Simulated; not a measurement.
All cells below were computed with PBE (plane-wave PAW, no spin polarisation, atoms fixed as given).

Task: Rank them by the largest positive Bader charge, smallest first.
A.
SBr (420 eV, 2×6×6 mesh on the cell that ran, as a rule the primitive one, fermi-dirac 0.0187 eV)
```
Br S
1.0
   -13.42539    0.00000    0.00000
     0.00000   -3.37774    2.60994
     0.00000    3.37774    2.60994
Br S
4 4
Cartesian
  -11.2524 -2.9949 2.6099
  -2.1730 2.9949 2.6099
  -8.8857 0.3828 2.6099
  -4.5397 -0.3828 2.6099
  -12.7971 0.7377 1.5634
  -0.6283 -0.7377 1.5634
  -7.3410 0.7377 4.1733
  -6.0844 -0.7377 4.1733
```
B.
Li2SBr6 (420 eV, 6×6×6 mesh on the cell that ran, as a rule the primitive one, fermi-dirac 0.1 eV)
Space group Fm-3m (No. 225). a = 9.780 Å, b = 9.780 Å, c = 9.780 Å, α = 90.00°, β = 90.00°, γ = 90.00°
```
atom  site  symmetry       x       y       z
  Li    8c      -43m  0.2500  0.7500  0.7500
   S    4a      m-3m  0.0000  0.0000  0.0000
  Br   24e      4m.m  0.2450  0.0000  0.0000
```
C.
LaGa3Cu (420 eV, 9×9×9 mesh on the cell that ran, as a rule the primitive one, fermi-dirac 0.1 eV)
```
La Cu Ga
1.0
     0.00000    4.25613    0.00000
     4.25613    0.00000    0.00000
     2.12807    2.12807   -5.19048
La Cu Ga
1 1 3
Cartesian
  2.1281 2.1281 -3.8036
  4.2561 4.2561 -4.9787
  2.1281 4.2561 -1.2177
  4.2561 2.1281 -1.2177
  4.2561 4.2561 -2.5797
```

Result: A (+0.11 e), B (+0.95 e), C (+1.37 e).

Origins: LaGa3Cu, a database entry at a rescaled volume; SBr, a database entry at a rescaled volume; Li2SBr6, a known structure type with other elements, at an estimated volume.

Cost: 3 timed runs behind this (inputs of 5 to 9 atoms) took 44 s to 2.2 min of wall time each, on one thread of various Arm Neoverse and Intel Xeon processors. Launch command: `dft run input.yaml --threads 1 --pin off --max-ram 2560MiB --backend cpu --events-out ev --progress --plain --runs-dir out`. The hosts were shared, so the times are rough. The program was a development build.
